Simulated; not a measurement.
Relaxed bulk BN:

Space group P6_3/mmc (No. 194). a = 2.504 Å, b = 2.504 Å, c = 7.019 Å, α = 90.00°, β = 90.00°, γ = 120.00°
| atom | site | symmetry | x | y | z |
| --- | --- | --- | --- | --- | --- |
| B | 2c | -6m2 | 0.3333 | 0.6667 | 0.2500 |
| N | 2d | -6m2 | 0.3333 | 0.6667 | 0.7500 |

Miller indices refer to the conventional cell of P6_3/mmc (No. 194), a = 2.504 Å, b = 2.504 Å, c = 7.019 Å, α = 90.00°, β = 90.00°, γ = 120.00°. The bulk's gap is 4.27 eV.

Consider the (101) slab of 24 planes, 12.1 Å thick with 15 Å of vacuum as cut; outer planes B (top) and B (bottom), all atoms relaxed.

All numbers below come from DFT PBEsol, scalar-relativistic, plane waves, PAW. Cutoff 420 eV; k points 11×4×1 on the computed 24-atom cell (Γ-centred); Gaussian smearing, width 0.05 eV; no spin polarisation. A dipole correction removes the field between periodic images along c.

The slab's middle planes relax by over 3 % too, so it holds no bulk-like region. On relaxing, some neighbouring planes pass each other, so their spacing turns negative.

Q: Give the surface energy (mean of both faces).

A: 1.36 J/m².

Q: Predict the gap of the slab on the mesh.

A: 4.20 eV.

Q: The top two planes lie 0.691 Å apart in the bulk. How does relaxation change this?

A: The spacing becomes -0.158 Å (-122.8 %).

The gap is read on a mesh, which can miss the band edges, so it can be too wide. Spin polarisation was left out, and a magnetic state may lie lower.

Wall-clock times, where recorded: PBEsol cell relaxation (4 atoms), 11 s on 4 threads; PBEsol single point (2 runs, 4 to 24 atoms), 12 to 86 s each on 1 to 2 threads; PBEsol relaxation (24 atoms), 18 min on 2 threads. They ran on various Arm Neoverse and Intel Xeon processors. Each time covers all that its run computed. The hosts were shared with other jobs. The program was a development build.
